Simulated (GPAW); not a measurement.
InAs: band structure with TASK

Crystal: InAs.

```
CELL_PARAMETERS angstrom
4.31140 0.00000 0.00000
-2.15570 3.73378 0.00000
0.00000 0.00000 7.08879
ATOMIC_POSITIONS crystal
In 0.33333 0.66667 0.00059
In 0.66667 0.33333 0.50059
As 0.33333 0.66667 0.37491
As 0.66667 0.33333 0.87491
```

Measurements of this composition are mostly on another form, of space group No. 216.

```yaml
Program: GPAW 26.7.0
Task: band structure
Functional: TASK
Potentials_or_basis: GPAW PAW data sets (gpaw-data 1.2.1)
Cutoff: 600 eV
Basis: pw
k_mesh: 5 × 5 × 3
Occupations: fermi-dirac, width 0.05 eV
Spin: spin-orbit coupling, no magnetisation
Maxiter: 150
Band_path: GMKGALHA,LM,KH
Band_points: 80
spin_axis_theta_degrees: 54.7
spin_axis_phi_degrees: 45
Soc_after_scf: second variation without the xc potential
```

```
Pressure                : 3.2 GPa
Largest force           : 0.013 eV/Å
Band gap on the k mesh  : 0.56 eV, direct
Band gap along the path : 0.56 eV, direct
```

Forces on the atoms (eV/Å):
```
In   0.000  0.000  0.013
In   0.000  0.000  0.013
As   0.000  0.000 -0.013
As   0.000  0.000 -0.013
```

Stress tensor (GPa, compression positive):
```
3.24 0.00 0.00
0.00 3.24 0.00
0.00 0.00 3.02
```

Levels at the corners of the path, in eV from the valence-band top:
| point | band 34 | band 35 | band 36 | band 37 | band 38 | band 39 |
| --- | --- | --- | --- | --- | --- | --- |
| Γ | -0.07 | 0.00 | 0.00 | 0.56 | 0.56 | 1.43 |
| M | -2.06 | -1.18 | -1.18 | 2.44 | 2.44 | 2.81 |
| K | -2.74 | -2.45 | -2.45 | 3.57 | 3.57 | 4.51 |
| Γ | -0.07 | 0.00 | 0.00 | 0.56 | 0.56 | 1.43 |
| A | -0.59 | -0.59 | -0.59 | 1.97 | 1.97 | 1.97 |
| L | -1.94 | -1.94 | -1.94 | 2.18 | 2.18 | 2.18 |
| H | -1.72 | -1.66 | -1.66 | 2.84 | 2.84 | 2.92 |
| A | -0.59 | -0.59 | -0.59 | 1.97 | 1.97 | 1.97 |
| L | -1.94 | -1.94 | -1.94 | 2.18 | 2.18 | 2.18 |
| M | -2.06 | -1.18 | -1.18 | 2.44 | 2.44 | 2.81 |
| K | -2.74 | -2.45 | -2.45 | 3.57 | 3.57 | 4.51 |
| H | -1.72 | -1.66 | -1.66 | 2.84 | 2.84 | 2.92 |

Wall time 17 min on 1 thread of Arm Neoverse N1, on a shared host, peak memory 0.72 GiB.

Caveat: spin-orbit coupling was added after a scalar SCF, so levels and gaps hold it while energy, forces, pressure and moments don't; this program's spin-orbit splittings come out too wide for heavy elements; the PAW data sets were made with another functional, which shifts forces and pressure a little.
